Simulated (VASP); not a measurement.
Crystal: ZrGeTe.

```
CELL_PARAMETERS angstrom
3.86600 0.00000 0.00000
0.00000 3.86600 0.00000
0.00000 0.00000 8.59900
ATOMIC_POSITIONS crystal
Zr 0.00000 0.50000 0.24900
Zr 0.50000 0.00000 0.75100
Ge 0.00000 0.00000 0.00000
Ge 0.50000 0.50000 0.00000
Te 0.00000 0.50000 0.62800
Te 0.50000 0.00000 0.37200
```

| Item | Value |
| --- | --- |
| Program | VASP 6.6.1 |
| Task | relaxation of cell and atoms |
| Functional | PBE |
| Potentials or basis | VASP PAW PBE potentials, release 64 (Zr_sv, Ge, Te) |
| Cutoff | 300 eV |
| k mesh | 5 × 5 × 3 |
| Occupations | methfessel-paxton, width 0.1 eV |
| Spin | no spin polarisation |

At the start: pressure 3.0 GPa; volume 21.42 Å³/atom.

Question: Where does the relaxation end?

Answer: Over 16 steps the energy falls by 11.1 meV/atom and the volume is 22.00 Å³/atom (+2.7 %); space group P4/nmm (No. 129, to 0.05 Å).

Step by step:
```tsv
step	energy change (eV)	largest force (eV/Å)	pressure (GPa)	volume (Å³)
1	0.0000	0.5131	3.03	128.52
2	-0.0271	0.1450	-2.41	136.21
3	-0.0495	0.2825	-0.37	133.02
4	-0.0597	0.1880	-0.21	132.72
5	-0.0648	0.0537	0.04	132.28
6	-0.0649	0.0392	0.01	132.34
7	-0.0649	0.0425	0.02	132.32
8	-0.0653	0.0392	-0.04	132.35
9	-0.0660	0.0246	-0.22	132.44
10	-0.0662	0.0229	-0.15	132.32
11	-0.0665	0.0167	0.06	131.94
12	-0.0665	0.0166	0.06	131.97
13	-0.0665	0.0182	0.01	132.05
14	-0.0665	0.0171	0.01	131.98
15	-0.0666	0.0146	0.03	131.99
16	-0.0666	0.0058	0.00	132.02
```

Final structure:
```
CELL_PARAMETERS angstrom
3.89171 0.00000 0.00000
0.00000 3.89171 0.00000
0.00000 0.00000 8.71713
ATOMIC_POSITIONS crystal
Zr 0.00000 0.50000 0.24848
Zr 0.50000 0.00000 0.75152
Ge 0.00000 0.00000 0.00000
Ge 0.50000 0.50000 0.00000
Te 0.00000 0.50000 0.62090
Te 0.50000 0.00000 0.37910
```

Time and hardware: the PBE cell relaxation behind this (6 atoms in its input) took 2.8 min of wall time on 2 MPI ranks of AMD EPYC 7R43 (Zen 3). Command: `mpirun -np 2 vasp_std > vasp.out`. The host was shared, so the time is rough.
